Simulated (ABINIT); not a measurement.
# ZrS2 (P-3m1) in ABINIT: further runs, part 2 of 2

ABINIT 10.8.3 (patched build).

**3. Single point, PBE**

run.abi

```
# Pseudopotentials
pp_dirpath "./"
pseudos "Zr.GGA_PBE-JTH.xml, S.GGA_PBE-JTH.xml"

# Structure
acell 3*1.0
rprim
     6.9757020403     0.0000000000     0.0000000000
    -3.4878510202     6.0411351761     0.0000000000
     0.0000000000     0.0000000000    11.4159810467
ntypat 2
znucl 40 16
natom 3
typat 1 2 2
xred
     0.0000000000     0.0000000000     0.0000000000
     0.3333333333     0.6666666667     0.2379099700
     0.6666666667     0.3333333333     0.7620900300

# Plane-wave basis
ecut 544.227725 eV
pawecutdg 40.0

# k points
kptopt 1
ngkpt 5 5 3
nshiftk 1
shiftk 0.0 0.0 0.0

# Exchange and correlation
ixc 11

# Bands and occupations
nband 16
occopt 3
tsmear 0.00183747

# SCF cycle
nstep 100
tolvrs 1.0e-9

# Output
iomode 3
prtwf 0
prteig 0
prtebands 0
enunit 1
prtden 1
prtvha 1
prtvclmb 1
prtpot 1
```

Potentials or basis: JTH PAW PBE v2.0.

Started as:

```console
$ abinit run.abi > log 2>&1
```

run.abo:

```text
.Version 10.8.3 of ABINIT
 Symmetries : space group P-3 m 1 (#164); Bravais hP (primitive hexag.)
================================================================================
 Values of the parameters that define the memory need of the present run
     intxc =       0    ionmov =       0      iscf =      17    lmnmax =      18
     lnmax =       6     mgfft =      48  mpssoang =       3    mqgrid =    3251
     natom =       3  nloc_mem =       2    nspden =       1   nspinor =       1
    nsppol =       1      nsym =      12    n1xccc =       1    ntypat =       2
    occopt =       3   xclevel =       2
       mpw =        2063          nfft =       43200          nkpt =          12
 PAW method is used; the additional fine FFT grid is defined by:
   mgfftf=        72    nfftf =    115200
================================================================================
================================================================================

--------------------------------------------------------------------------------
------------- Echo of variables that govern the present computation ------------
--------------------------------------------------------------------------------
 -outvars: echo values of preprocessed input variables --------
            acell      1.0000000000E+00  1.0000000000E+00  1.0000000000E+00 Bohr
              amu      9.12240000E+01  3.20660000E+01
             ecut      2.00000000E+01 Hartree
           enunit           1
              ixc          11
         kptrlatt        5    0    0      0    5    0      0    0    3
          kptrlen      3.42479431E+01
            natom           3
            nband          16
            ngfft          30      30      48
          ngfftdg          40      40      72
             nkpt          12
            nstep         100
             nsym          12
           ntypat           2
           occopt           3
        pawecutdg      4.00000000E+01 Hartree
         pawxcdev           0
        prtebands           0
           prteig           0
           prtpot           1
         prtvclmb           1
           prtvha           1
            prtwf           0
            rprim      6.9757020403E+00  0.0000000000E+00  0.0000000000E+00
                      -3.4878510202E+00  6.0411351761E+00  0.0000000000E+00
                       0.0000000000E+00  0.0000000000E+00  1.1415981047E+01
          spgroup         164
           tolvrs      1.00000000E-09
           tsmear      1.83747000E-03 Hartree
            typat      1  2  2
           useylm           1
           xangst      0.0000000000E+00  0.0000000000E+00  0.0000000000E+00
                      -1.7639701785E-11  2.1312207073E+00  1.4372324492E+00
                       1.8456912736E+00  1.0656103537E+00  4.6038445567E+00
            xcart      0.0000000000E+00  0.0000000000E+00  0.0000000000E+00
                      -3.3334205316E-11  4.0274234507E+00  2.7159757083E+00
                       3.4878510201E+00  2.0137117254E+00  8.7000053384E+00
             xred      0.0000000000E+00  0.0000000000E+00  0.0000000000E+00
                       3.3333333333E-01  6.6666666667E-01  2.3790997000E-01
                       6.6666666667E-01  3.3333333333E-01  7.6209003000E-01
            znucl       40.00000   16.00000

================================================================================

 chkinp: Checking input parameters for consistency.

================================================================================
== DATASET  1 ==================================================================

--- !DatasetInfo
iteration_state: {dtset: 1, }
dimensions: {natom: 3, nkpt: 12, mband: 16, nsppol: 1, nspinor: 1, nspden: 1, mpw: 2063, }
cutoff_energies: {ecut:  20.0, pawecutdg:  40.0, }
[... 102 lines left out ...]
...

 Integrated electronic density in atomic spheres:
 ------------------------------------------------
 Atom  Sphere_radius  Integrated_density
    1        2.22030          8.90888231
    2        1.90380          3.59667787
    3        1.90380          3.59667787

================================================================================

 ----iterations are completed or convergence reached----

 Mean square residual over all n,k,spin=   31.130E-08; max=  29.365E-06
 reduced coordinates (array xred) for    3 atoms
       0.000000000000      0.000000000000      0.000000000000
       0.333333333333      0.666666666667      0.237909970000
       0.666666666667      0.333333333333      0.762090030000
 rms dE/dt=  1.7901E-03; max dE/dt=  3.7974E-03; dE/dt below (all hartree)
    1       0.000000000000      0.000000000000      0.000000000000
    2       0.000000000000      0.000000000000     -0.003797363848
    3       0.000000000000     -0.000000000000      0.003797363848

 cartesian coordinates (angstrom) at end:
    1      0.00000000000000     0.00000000000000     0.00000000000000
    2     -0.00000000001764     2.13122070733856     1.43723244924514
    3      1.84569127362720     1.06561035366928     4.60384455667074

 cartesian forces (hartree/bohr) at end:
    1     -0.00000000000000    -0.00000000000000    -0.00000000000000
    2     -0.00000000000000    -0.00000000000000     0.00033263578770
    3     -0.00000000000000     0.00000000000000    -0.00033263578770
 frms,max,avg= 1.5680601E-04 3.3263579E-04   0.000E+00  0.000E+00  0.000E+00 h/b

 cartesian forces (eV/Angstrom) at end:
    1     -0.00000000000000    -0.00000000000000    -0.00000000000000
    2     -0.00000000000000    -0.00000000000000     0.01710481993189
    3     -0.00000000000000     0.00000000000000    -0.01710481993189
 frms,max,avg= 8.0632894E-03 1.7104820E-02   0.000E+00  0.000E+00  0.000E+00 e/A
 length scales=  1.000000000000  1.000000000000  1.000000000000 bohr
              =  0.529177210544  0.529177210544  0.529177210544 angstroms
 Fermi (or HOMO) energy (eV) =   5.71505   Average Vxc (eV)=  -9.45698
 Eigenvalues (   eV  ) for nkpt=  12  k points:
 kpt#   1, nband= 16, wtk=  0.01333, kpt=  0.0000  0.0000  0.0000 (reduced coord)
 -43.81631  -21.87125  -21.71926  -21.71926   -7.36512   -5.96874    1.00629    2.43789
   2.43789    5.11952    5.11952    5.16084    6.78639    6.78639    7.62443   10.19589
 prteigrs : prtvol=0 or 1, do not print more k-points.

--- !EnergyTerms
iteration_state     : {dtset: 1, }
comment             : Components of total free energy in Hartree
kinetic             :  2.09671783109716E+01
hartree             :  1.84070322752678E+01
xc                  : -1.41643891677199E+01
Ewald energy        : -4.66085508620856E+01
psp_core            :  1.10097015115221E+00
local_psp           : -6.31279687561328E+01
PAW spherical_terms :  1.50969850794394E+01
internal            : -6.83287429691074E+01
'-kT*entropy'       : -6.48696108495675E-08
total_energy        : -6.83287430339770E+01
total_energy_eV     : -1.85931981839993E+03
...

--- !EnergyTermsDC
iteration_state     : {dtset: 1, }
comment             : '"Double-counting" decomposition of free energy'
band_energy         : -7.66902978914304E+00
Ewald energy        : -4.66085508620856E+01
psp_core            :  1.10097015115221E+00
xc_dc               : -1.73096898462149E+01
PAW spherical_terms :  2.15756088252195E+00
internal            : -6.83287394637693E+01
'-kT*entropy'       : -6.48696108495675E-08
total_energy_dc     : -6.83287395286389E+01
total_energy_dc_eV  : -1.85931972301482E+03
...

--- !EnergyTermsWithPAWCore
iteration_state     : {dtset: 1, }
comment             : 'Components of total free energy, including PAW core contributions'
Total energy        : -4.39736266546872E+03
Total energy DC     : -4.39736266196338E+03
Total energy (eV)   : -1.19658333953726E+05
Total energy DC (eV): -1.19658333858341E+05
...

 Cartesian components of stress tensor (hartree/bohr^3)
  sigma(1 1)= -8.17215682E-06  sigma(3 2)=  0.00000000E+00
  sigma(2 2)= -8.17215680E-06  sigma(3 1)=  0.00000000E+00
  sigma(3 3)= -3.16014317E-05  sigma(2 1)=  1.88734413E-14

-Cartesian components of stress tensor (GPa)         [Pressure=  4.7020E-01 GPa]
- sigma(1 1)= -2.40433155E-01  sigma(3 2)=  0.00000000E+00
- sigma(2 2)= -2.40433154E-01  sigma(3 1)=  0.00000000E+00
- sigma(3 3)= -9.29746220E-01  sigma(2 1)=  5.55275813E-10

== END DATASET(S) ==============================================================
================================================================================

 -outvars: echo values of variables after computation  --------
            acell      1.0000000000E+00  1.0000000000E+00  1.0000000000E+00 Bohr
           etotal     -6.8328739529E+01
            fcart     -0.0000000000E+00 -0.0000000000E+00 -0.0000000000E+00
                      -0.0000000000E+00 -1.7828736783E-28  3.3263578770E-04
                      -0.0000000000E+00  1.7828736783E-28 -3.3263578770E-04
            rprim      6.9757020403E+00  0.0000000000E+00  0.0000000000E+00
                      -3.4878510202E+00  6.0411351761E+00  0.0000000000E+00
                       0.0000000000E+00  0.0000000000E+00  1.1415981047E+01
           strten     -8.1721568200E-06 -8.1721567968E-06 -3.1601431710E-05
                       0.0000000000E+00  0.0000000000E+00  1.8873441263E-14
           xangst      0.0000000000E+00  0.0000000000E+00  0.0000000000E+00
                      -1.7639701785E-11  2.1312207073E+00  1.4372324492E+00
                       1.8456912736E+00  1.0656103537E+00  4.6038445567E+00
             xred      0.0000000000E+00  0.0000000000E+00  0.0000000000E+00
                       3.3333333333E-01  6.6666666667E-01  2.3790997000E-01
                       6.6666666667E-01  3.3333333333E-01  7.6209003000E-01
 Calculation completed.
```

Results:

- Free energy: -1859.3197 eV
- Pressure: 0.5 GPa
- Largest force: 0.017 eV/Å
- Band gap on the k mesh: 1.15 eV, indirect (least direct gap 1.63 eV)
- Valence electrons inside the program's atomic spheres: Zr 8.91; S 3.60

Forces on the atoms (eV/Å):
```
Zr   0.000  0.000  0.000
S    0.000  0.000  0.017
S    0.000  0.000 -0.017
```

Levels at points of the mesh, in eV from the valence-band top:
```csv
k point,band 10,band 11,band 12,band 13,band 14,band 15
"(0.00, 0.00, 0.00)",-0.04,-0.04,0.00,1.63,1.63,2.46
```

Caveat: an odd mesh through Γ misses points on the zone boundary, where band edges often lie; this functional lacks dispersion, which binds the layers, so the pressure and a relaxed spacing across them are unreliable.

**4. Comparison with measurements**

Step 2. Measured gap of ZrS2: 1.68 eV (indirect; quoted in “Stress-Tuned Optical Transitions in Layered 1T-MX2 (M= Hf, Zr, Sn; X= S, Se) Crystals”, 2022, arxiv:2210.12074). This calculation gives 0.95 eV (-0.73 eV). Spin-orbit coupling on Zr is left out. The value is that of LDA on a finite k mesh, which can miss the band edges, without temperature or zero-point motion. Semilocal functionals fall short of measured gaps as a rule. The cell is a database's relaxed one, not the measured one, which moves gaps too.

Step 3. The gap isn't set beside the measured one, since this odd mesh misses points on the zone boundary.
